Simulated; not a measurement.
A plane-wave DFT run (scalar-relativistic PAW potentials unless the input names others): input and command.

```yaml
crystal:
  lattice:
    - [3.7022, 0.0, 0.0]
    - [0.0, 3.7022, 0.0]
    - [0.0, 0.0, 8.2137]
  atoms:
    - { symbol: Ti, position: [0.5, 0.0, 0.24875] }
    - { symbol: Ti, position: [0.0, 0.5, 0.75125] }
    - { symbol: Ge, position: [0.0, 0.0, 0.0] }
    - { symbol: Ge, position: [0.5, 0.5, 0.0] }
    - { symbol: Sb, position: [0.5, 0.0, 0.61556] }
    - { symbol: Sb, position: [0.0, 0.5, 0.38444] }
basis:
  ecutwfc: 420
kpoints:
  mp_grid: { grid: [10, 10, 6] }
hamiltonian:
  xc: pbe
scf:
  occupations: { method: gaussian, width: 0.1 }
  max_iter: 3
output:
  forces: true
  eigenvalues: true
  stress: true
relax:
  adjacent_minimum: "off"
  f_tol: 0.01
  max_steps: 40
```

```bash
dft run input.yaml --threads 1 --pin off --max-ram 2560MiB --backend cpu --events-out ev --progress --plain --runs-dir out
```

Abridged log:
```
Warning: output.stress: scf.convergence.dr2_threshold = 1e-7 eV (the SCF's general default) is looser than the 6e-10 eV advised for a printed stress (1e-10 eV for each atom of the cell: 6). ...
The last accepted step is kept in <dir> (removed where the run ends without a failure and the disk answers)
Pseudopotentials: kind: paw
Pseudopotential: Ti, paw, valence charge 12, recommended cutoff 420 eV (normal)
Pseudopotential: Ge, paw, valence charge 14, recommended cutoff 420 eV (normal)
Pseudopotential: Sb, paw, valence charge 15, recommended cutoff 420 eV (normal)
Functional definition: PBE
Crystal: 6 atoms, lattice volume = 112.579 Å³
Basis set: ecut = 420 eV, 2203 PW (Γ), exchange–correlation on 50×50×120 points (8 copies of the dense FFT grid, shifted against one another)
Bands: 50, of which v1, the nominal top of the filled ones, is band 41 counted from 1 (40 counted from 0)
Symmetry: 16 space group operations
Space group: P4/nmm (ITA 129), of the structure as read, at distance tolerance 4.8e-5 Å
k-points: 84 of 600
Initial density: superposition of atomic densities (neutral atoms: chi_scale 0, normalization atom), corrected by the library's trained network
Initial wavefunctions: pseudopotential atomic-orbital guess
Functional: x = pbe(κ = 0.804, μ = 0.21951497), c = pbe(β = 0.06672455)
SCF iter   1: F=—  HF=-26560.834002 eV  |F-HF|=—  |Δ(HF+E_count)|=         —  Δρ=3.22e-3  dr2=2.51e-2  ethr=1.77e-3  ⟨swp⟩=5.0  Hψ=38392  notcnv=0
SCF iter   2: F=—  HF=-26560.834060 eV  |F-HF|=—  |Δ(HF+E_count)|=   5.83e-5  Δρ=1.92e-3  dr2=1.24e-2  ethr=3.07e-5  ⟨swp⟩=4.1  Hψ=20017  notcnv=0
SCF iter   3: F=—  HF=-26560.833385 eV  |F-HF|=—  |Δ(HF+E_count)|=   6.76e-4  Δρ=4.02e-4  dr2=1.13e-3  ethr=1.51e-5  ⟨swp⟩=4.2  Hψ=20814  notcnv=0
```

Question: What should be changed?

Answer: The fault is too few SCF iterations (scf.max_iter: not typed → 3, the first being the value of the sound run). Setting it back cures it. The log, from which this was withheld above, says: «Error: did not converge after 3 iterations: dr2 = 1.13e-3 (threshold 2.50e-6), under the density mixer `msr1`, which `scf.mixing.algorithm: auto` chose by the deck's other keys (type `scf.mixing.algorithm: msr1` to keep it); raise `scf.max_iter`, which need not help a stalled SCF, or adjust the mixing (`scf.mixing`) or, under a smearing, its width (`scf.occupations.width` …» The run stopped without converging. A reference run from the same start on usual settings converged, and the end of its own relaxation has pressure 1.95 GPa, largest force 0.002 eV/Å, no gap on the mesh (its cell was held, or driven to that pressure on purpose).

It took 14 s on 1 thread of AMD EPYC 9R14 (Zen 4) (shared host), peak memory 0.64 GiB.